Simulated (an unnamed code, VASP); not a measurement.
One calculation of GaAs, two programs

```
Ga As
1.0
     4.17068    0.00000    0.00000
    -2.08534    3.61191    0.00000
     0.00000    0.00000    6.61437
Ga As
2 2
Direct
  0.33333 0.66667 0.99761
  0.66667 0.33333 0.49761
  0.33333 0.66667 0.37639
  0.66667 0.33333 0.87639
```

Alike in both runs: task single point; functional PBE; k mesh 12 × 12 × 6; occupations gaussian, width 0.02 eV; no spin polarisation.

|  | VASP | unnamed code |
| --- | --- | --- |
| version | VASP 6.6.1 | unnamed code |
| potentials or method | VASP PAW PBE potentials, release 64 (Ga_d, As) | scalar-relativistic, plane waves, PAW |
| plane-wave cutoff (eV) | 520 | 420 |
| valence electrons in the cell | 36 | 56 |

|  | VASP | unnamed code | unnamed code less VASP |
| --- | --- | --- | --- |
| gap on the k mesh at the Fermi level (eV) | 0.05 | 0.05 | 0.000 |
| least direct gap on the mesh (eV) | 0.05 | 0.05 | 0.000 |
| pressure (GPa) | -2.4 | -2.6 | -0.21 |
| largest component of the traceless stress (GPa) | 2.58 | 2.57 | -0.008 |

The two sets of potentials don't hold the same shells in valence.

A k mesh can miss the band edges. As with any semilocal functional, this PBE gap is likely too small.

Time and hardware:

|  | VASP | unnamed code |
| --- | --- | --- |
| wall time | not given | 31 s |
| run on | 1 core | 1 thread |
| processor | Intel Xeon Platinum 8559C (Emerald Rapids) | Intel Xeon Platinum 8488C (Sapphire Rapids) |
| launch command | `mpirun -np 1 vasp_std > vasp.out` | `dft run input.yaml --threads 1 --pin off --max-ram 2560MiB --backend cpu --events-out ev --progress --plain --runs-dir out` |

Each run was timed once on a host shared with other jobs, which can slow it. A run may also have computed things that aren't shown. The unnamed code was a development build. These times show the scale of the cost.
